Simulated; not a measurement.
Rb2LiGaF6, one structure, two calculations

Cell: a structure deposited in the COD whose atoms were relaxed with PBE, the cell held.

Space group R-3m:H (No. 166); a = 5.8630, c = 28.5630 Å, γ = 120.00°.

```
site  Wyckoff  site symmetry       x       y       z
 Rb1       6c             3m  0.0000  0.0000  0.1276
 Rb3       6c             3m  0.0000  0.0000  0.2833
  Li       6c             3m  0.0000  0.0000  0.4039
 Ga7       3a            -3m  0.0000  0.0000  0.0000
 Ga8       3b            -3m  0.0000  0.0000  0.5000
  F9      18h             .m  0.1493  0.8507  0.4591
 F15      18h             .m  0.1763  0.8237  0.6283
```

One atom of each set is listed; the run and its k-mesh use a cell of 20 atoms with edges of 10.10, 10.10, 10.10 Å.

First run. All values are calculated (DFT, PBE, plane waves and PAW, scalar-relativistic, 420 eV cutoff, Γ-centred 5×5×5 k-points, Fermi–Dirac smearing 0.02 eV), not measured.

| site | V_zz (10²¹ V/m²) | η |
| --- | --- | --- |
| Rb1 | 0.73 | 0.00 |
| Rb3 | 0.76 | 0.00 |
| Li | 0.049 | 0.00 |
| Ga7 | 0.79 | 0.00 |
| Ga8 | -1.84 | 0.00 |
| F9 | 8.29 | 0.20 |
| F15 | 10.00 | 0.01 |

Second run. The same atoms and settings, except that the functional is r2SCAN and the cutoff is 500 eV.

Problem. Given the first result, estimate the second.

Solution. 

```
site   V_zz     η  change of V_zz
 Rb1   0.75  0.00           +0.02
 Rb3   0.73  0.00           -0.03
  Li  0.058  0.00           +0.01
 Ga7   0.77  0.00           -0.02
 Ga8  -1.79  0.00           +0.05
  F9   8.12  0.21           -0.17
 F15   9.82  0.02           -0.18
```

The largest change of V_zz is on F15, from 10.00 to 9.82. In per cent, |V_zz| changes by -3 to +3 on Rb, -3 to -2 on Ga, -2 on F (all sites that start above 0.5).

Without spin–orbit coupling (the program notes it for Rb) the gradients can shift by some per cent, and by up to a factor of two, as the program warns.
For the second run: The largest force is 0.4 eV/Å, so the atoms aren't at the calculated equilibrium and relaxing them would move these values. With these PAW files V_zz is typically within 2 to 3 % of all-electron values, but misses above 10 % occur on Li.

Of two timed runs behind this (inputs of 20 atoms), the shorter took 90 s of wall time and the longer 2.4 min, on one thread of Arm Neoverse V2. Launch command: `dft run input.yaml --threads 1 --pin off --max-ram 3072MiB --backend cpu --events-out ev --progress --plain --runs-dir out`. The hosts were shared with other jobs. The program was a development build.
